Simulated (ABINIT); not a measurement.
SnS in ABINIT: convergence with nband

SnS:

```
CELL_PARAMETERS angstrom
2.07400 -5.74000 0.00000
2.07400 5.74000 0.00000
0.00000 0.00000 4.17700
ATOMIC_POSITIONS crystal
Sn 0.12000 0.88000 0.75000
Sn 0.88000 0.12000 0.25000
S 0.34900 0.65100 0.75000
S 0.65100 0.34900 0.25000
```

Measurements of this composition are mostly on another form, of space group No. 62.

- Program: ABINIT 10.8.3 (patched build)
- Task: single point
- Functional: PBE
- Potentials or basis: PseudoDojo NC SR PBE v0.4.1 standard
- Cutoff: 980 eV
- k mesh: 4 × 4 × 4
- Occupations: cold (ABINIT), width 0.05 eV
- Spin: no spin polarisation

These are the settings of the first run; the series varies nband, with any setting tied to it.

Hardware: 1 thread of Arm Neoverse V1 (shared host).

```csv
nband,energy less the tightest run (meV/atom),SCF cycles,CPU time (s),peak memory (GiB)
21,-0.06,12,130,0.15
22,-0.06,13,150,0.15
23,0.00,13,160,0.15
24,0.00,13,170,0.16
25,-0.06,12,160,0.16
28,0.00,11,170,0.16
34,0.00,12,260,0.17
```

Against the tightest run, the energy stays within 1 meV/atom from 21 on. The tightest run that finished is the yardstick and may itself not be fully converged.

Caveat, for the tightest run too: the cell was measured hot, at 905 K.
